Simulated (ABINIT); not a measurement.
Crystal: HgS.

```
Hg S
1.0
     0.00000    2.92585    2.92585
     2.92585    0.00000    2.92585
     2.92585    2.92585    0.00000
Hg S
1 1
Direct
  0.00000 0.00000 0.00000
  0.75000 0.75000 0.75000
```

Measurements of this composition are mostly on another form, of space group No. 152.

Base run:

| Item | Value |
| --- | --- |
| Program | ABINIT 10.8.3 (patched build) |
| Functional | AM05 |
| Potentials or basis | JTH PAW PBE v2.0 |
| Cutoff | 653 eV |
| k mesh | 8 × 8 × 8 |
| Occupations | fermi-dirac, width 0.05 eV |
| Spin | no spin polarisation |

Its results: band gap on the k mesh none (metal or under the smearing width); pressure 1.5 GPa.

Question: After a change of settings the same cell gave: band gap on the k mesh none (metal or under the smearing width); pressure 4.4 GPa. Which change was it?
A. functional from AM05 to r2SCAN
B. functional from AM05 to PBEsol
C. functional from AM05 to PW91
D. functional from AM05 to SCAN

Answer: C.

PW91 binds less tightly than AM05, so the same cell stands under more pressure.

Caveats: the PAW data sets were made with another functional, which shifts forces and pressure a little; spin-orbit coupling is left out, which moves the levels of the heavy elements.

Timing: 11 timed runs behind this (inputs of 2 atoms) took 2.9 to 11 min of wall time each (median 3.1 min), on one thread of Intel Xeon Platinum 8375C (Ice Lake). Of these: PBE band structure, 2.9 min; PW91 band structure, 3.2 min; PBEsol band structure, 3.6 min; r2SCAN band structure, 11 min. Each time covers all that its run computed. The hosts were shared with other jobs.
